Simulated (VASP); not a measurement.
Here is a VASP 6.6.1 calculation.

INCAR

```
SYSTEM = Cu2O
AGGAC = 0.0
ALGO = Fast
EDIFF = 1E-6
EDIFFG = -0.01
ENCUT = 600
GGA = RE
IBRION = 2
ISIF = 3
ISMEAR = -1
LASPH = .TRUE.
LCHARG = .FALSE.
LREAL = .FALSE.
LUSE_VDW = .TRUE.
LWAVE = .FALSE.
NELM = 80
NSW = 60
PREC = Accurate
SIGMA = 0.05
```

Contents of KPOINTS:

```
k-points
0
G
  6 6 6
  0 0 0
```

POSCAR

```
Cu2O
1.0
    4.2600000000      0.0000000000      0.0000000000
    0.0000000000      4.2600000000      0.0000000000
    0.0000000000      0.0000000000      4.2600000000
Cu O
4 2
Direct
    0.7500000000      0.2500000000      0.7500000000
    0.7500000000      0.7500000000      0.2500000000
    0.2500000000      0.7500000000      0.7500000000
    0.2500000000      0.2500000000      0.2500000000
    0.5000000000      0.5000000000      0.5000000000
    0.0000000000      0.0000000000      0.0000000000
```

Potentials or basis: VASP PAW PBE potentials, release 64 (Cu, O).

The run is started by

```bash
$ cat potpaw_PBE.64/Cu/POTCAR potpaw_PBE.64/O/POTCAR > POTCAR
$ mpirun -np 1 vasp_std > vasp.out
```

(1) Estimate the relaxed cell.

(2) Estimate the band gap on the k mesh.

(3) What does it give for the relaxed volume?

(4) What does it give for the space group after relaxing (to 0.05 Å)?

Answers

(1) a = 4.386 Å, b = 4.386 Å, c = 4.386 Å, α = 90.00°, β = 90.00°, γ = 90.00°.

(2) 0.49 eV, direct.

(3) 14.06 Å³/atom.

(4) Pn-3m (No. 224).

Caveat: the PAW data sets were made with another functional, which shifts forces and pressure a little.

Time and hardware: the vdW-DF cell relaxation behind this (6 atoms in its input) needed 9.7 min (wall time) on one MPI rank of Intel Xeon Platinum 8375C (Ice Lake). The host was shared, so the time is rough.
